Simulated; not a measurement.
This is a single-point calculation with the program on ZrS₃ from a database of computed structures; the level of theory is HSE06. The cell was relaxed beforehand with r2SCAN+rVV10.

```yaml
crystal:
  lattice:
    - [5.151866962, 0.0, 0.0059364137]
    - [0.0, 3.6378872123, 0.0]
    - [-1.1712166314, 0.0, 8.9329232665]
  atoms:
    - { symbol: Zr, position: [0.2847266681, 0.75, 0.6545999586] }
    - { symbol: Zr, position: [0.7152733319, 0.25, 0.3454000414] }
    - { symbol: S, position: [0.8736667787, 0.75, 0.1683995212] }
    - { symbol: S, position: [0.1263332213, 0.25, 0.8316004788] }
    - { symbol: S, position: [0.2374318251, 0.25, 0.4455089382] }
    - { symbol: S, position: [0.7625681749, 0.75, 0.5544910618] }
    - { symbol: S, position: [0.5271957257, 0.25, 0.8283992555] }
    - { symbol: S, position: [0.4728042743, 0.75, 0.1716007445] }
kpoints:
  mp_grid: { grid: [4, 4, 2] }
  band_path:
    path:
      - [0.0, 0.0, 0.0]
      - [0.0, 0.5, 0.0]
      - [0.0, 0.5, 0.5]
      - [0.0, 0.0, 0.5]
      - [-0.5, 0.0, 0.5]
      - [-0.5, 0.5, 0.5]
      - [-0.5, 0.5, 0.0]
      - [-0.5, 0.0, 0.0]
      - [0.213542, 0.0, -0.044271]
    npoints: 1
hamiltonian:
  xc: hse06
scf:
  occupations: { method: fixed }
  n_extra_bands: 6
output:
  forces: true
  stress: true
  eigenvalues: true
```

The output follows, shortened, with numbered blanks.
```
Functional definition: HSE06
Crystal: 8 atoms, lattice volume = 167.445 Å³
Basis set: ecut = 420 eV, 3281 PW (Γ)
Bands: 36, of which v1, the nominal top of the filled ones, is band 30 counted from 1 (29 counted from 0)
[1]
[warm-up without exact exchange]
SCF 1 stopped early in 5 iterations: F = -13789.791283 eV  dr2 = 5.49e-5
[exact exchange on]
Exchange kernel: α = 0.2500, screened, ω = 0.2079 Å⁻¹, Wigner–Seitz truncation, v(0) = 1037.1104 eV·Å³, q-mesh 4×4×2
SCF 2 stopped early in 8 iterations: F = -13798.158593 eV  dr2 = 5.96e-7
hybrid outer 1: dexx = +3.396e-2 eV, tail = 2.53e-5 eV
SCF 3 converged in 6 iterations: F = -13798.158512 eV  dr2 = 4.93e-10
hybrid outer 2: dexx = +8.114e-7 eV, tail = 7.32e-9 eV, Δε = 7.68e-4 eV, ΔF = 1.31e-3 eV/Å
hybrid SCF converged: 2 outer / 14 inner (+5 warm-up)
Free energy (F): -13798.158512 eV
[2]
--- Forces (eV/Å), atoms counted from 1 ---
[3]
--- Stress (GPa, compression-positive) ---
       -0.554342       0.000000       0.027698
        0.000000      -0.122957       0.000000
        0.027698       0.000000      -0.088223
  P = ⅓ Tr σ = -0.2552 GPa (-2.552 kbar)
--- Band table (eV; the first three rows and the last of 18) ---
[4]
```

The rows of the band table are 0: (0, 0, 0) = Γ, 1: (0, 0, -1/2) = B, 2: (0, 1/4, 0), 17: (-1/2, -1/2, -1/2) = E.

Q: What stood in the gaps? They hold the Fermi energy and the band table, the forces, the symmetry found.

A:
```
[1]
Symmetry: 4 space group operations
Space group: P21/m (ITA 11)
[2]
Fermi energy:    6.805327 eV
[3]
  atom   1  Zr      0.00071      0.00000      0.05597
  atom   2  Zr    -0.00071      0.00000    -0.05597
  atom   3  S     -0.24124      0.00000      0.18970
  atom   4  S       0.24124      0.00000    -0.18970
  atom   5  S       0.00207      0.00000      0.10701
  atom   6  S     -0.00207      0.00000    -0.10701
  atom   7  S     -0.24549      0.00000    -0.17992
  atom   8  S       0.24549      0.00000      0.17992
[4]
  k-point 0: bands = […, 6.2717, 6.3189, 6.3205, 6.4473, 6.6824, 6.7880, 8.8613, 9.3696, 11.1724, 11.2032, …]
  k-point 1: bands = […, 6.1323, 6.3366, 6.4282, 6.4500, 6.6138, 6.7480, 8.8077, 9.4396, 11.1913, 11.1975, …]
  k-point 2: bands = […, 5.2452, 5.4617, 5.6071, 5.8019, 6.1249, 6.1652, 10.1492, 10.4668, 11.3531, 11.3837, …]
  k-point 17: bands = […, 4.7794, 4.7794, 5.2035, 5.2035, 5.7237, 5.7237, 9.7318, 9.7318, 11.0624, 11.0624, …]
```
The trailing digits, and the zero of the energies, depend on the potentials and thresholds.

With HSE06 the valence top lies at k = (0.214, 0, -0.044) and the conduction bottom at B, 1.99 eV higher; the smallest vertical gap, at B, is 2.06 eV. The gap is the least over the mesh and the extra points. The mean pressure at these positions is -0.3 GPa, compression counted positive. The stress of a hybrid is loosely converged here. The largest force is 0.31 eV/Å.

Wall time 91 s on 1 × NVIDIA H100 80GB HBM3 with 2 threads of AMD EPYC 7R13 Processor (Zen 3) (shared host), load about 1.0 per core; peak host memory 2.5 GiB.

Spin-unpolarised throughout; all numbers are computed.

The meshes of the hybrids are coarse, so their gaps aren't converged to the digits shown.
